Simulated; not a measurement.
## Property card for TiNi

Theory: DFT PBE, scalar-relativistic, plane waves, PAW.

Plane waves to 420 eV, a k mesh through Γ of 16×16×12 on the computed 2-atom cell and Gaussian smearing (0.10 eV); no spin polarisation.

The structure is relaxed at this level of theory with its symmetry kept. Whether it is the stable form of this composition wasn't checked.

```cif
data_structure
_symmetry_space_group_name_H-M 'P 1'
_symmetry_Int_Tables_number 1
_cell_length_a 3.0304
_cell_length_b 3.0304
_cell_length_c 2.9712
_cell_angle_alpha 90.000
_cell_angle_beta 90.000
_cell_angle_gamma 90.000
_cell_volume 27.28
loop_
_atom_site_label
_atom_site_type_symbol
_atom_site_fract_x
_atom_site_fract_y
_atom_site_fract_z
_atom_site_occupancy
Ti1 Ti 0.50000 0.50000 0.50000 1
Ni1 Ni 0.00000 0.00000 0.00000 1
```

**Question.** Formation energy from the elements' standard states (uncorrected)?

**Answer.** -0.360 eV/atom.

**Question.** Density of states at the Fermi level?

**Answer.** 2.74 states/eV per cell.

**Question.** Löwdin character within 0.5 eV of the Fermi level?

**Answer.** Ti 3d 62 %, Ni 3d 27 %, unprojected 6 %.

**Question.** Bader charges (e)?

**Answer.** Ti (1 in the cell) 1.20, Ni (1 in the cell) -1.20.

Spin polarisation was left out, and a magnetic state may lie lower.

A ferromagnetic start lost its moments in a first run, so spin was left out; other magnetic orders weren't tried.

Timing: 3 timed runs behind this took 5.6 to 26 s of wall time each, on 1 to 4 threads (processor not recorded). Among them: PBE single point, 26 s on one thread. Launch command of the longest: `dft run input.yaml --threads 1 --pin off --max-ram 2560MiB --backend cpu --events-out ev --progress --plain --runs-dir out`. The program was a development build.
